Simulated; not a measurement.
The system is TlFe2S2.

```
Tl Fe S
1.0
    -1.81301    1.81301    7.26446
     1.81301   -1.81301    7.26446
     1.81301    1.81301   -7.26446
Tl Fe S
1 2 2
Direct
  0.00000 0.00000 0.00000
  0.25000 0.75000 0.50000
  0.75000 0.25000 0.50000
  0.35272 0.35272 0.00000
  0.64728 0.64728 0.00000
```

The cell comes from a database or a generator and needn't be the stable form of this composition.

Base run:

- Program: an electronic-structure code
- Functional: PBE
- Potentials or basis: built-in PAW
- Cutoff: 420 eV (not typed: the program's choice for these potentials)
- k mesh: 9 × 9 × 9
- Occupations: fermi-dirac, width 0.05 eV
- Spin: collinear spin, ferromagnetic start
- Starting moments: [0.0, 3.0, 3.0, 0.0, 0.0] μB
- Fixed moment: 6 μB

Its results: pressure 0.8 GPa; site moments Tl +0.06; Fe +2.70; S +0.08 μB; largest force 0.102 eV/Å.

Task: The run is repeated on the same cell with these changes: fixed moment from 6 μB to 12 μB; moments at the start from [0.0, 3.0, 3.0, 0.0, 0.0] to [0.0, 6.0, 6.0, 0.0, 0.0]. What comes out?

Result: Pressure 20.7 GPa; site moments Tl +0.79; Fe +3.73; S +0.63 μB; largest force 1.492 eV/Å.

Caveats: the total moment is fixed, so each spin has its own Fermi level; only a ferromagnetic start was run, and an antiferromagnetic order may lie lower in energy; the thresholds are loose for stress; forces of over 1 eV/Å show positions far from the minimum, so gaps and moduli don't describe the material at rest (some runs).

Cost: of two timed runs behind this (PBE single point; inputs of 5 atoms), the shorter took 27 s of wall time and the longer 31 s, on 2 threads of Arm Neoverse V1. Launch command: `dft run input.yaml --threads 2 --pin off --max-ram 5632MiB --backend cpu --events-out ev --progress --plain --runs-dir out`. The hosts were shared with other jobs. The program was a development build.
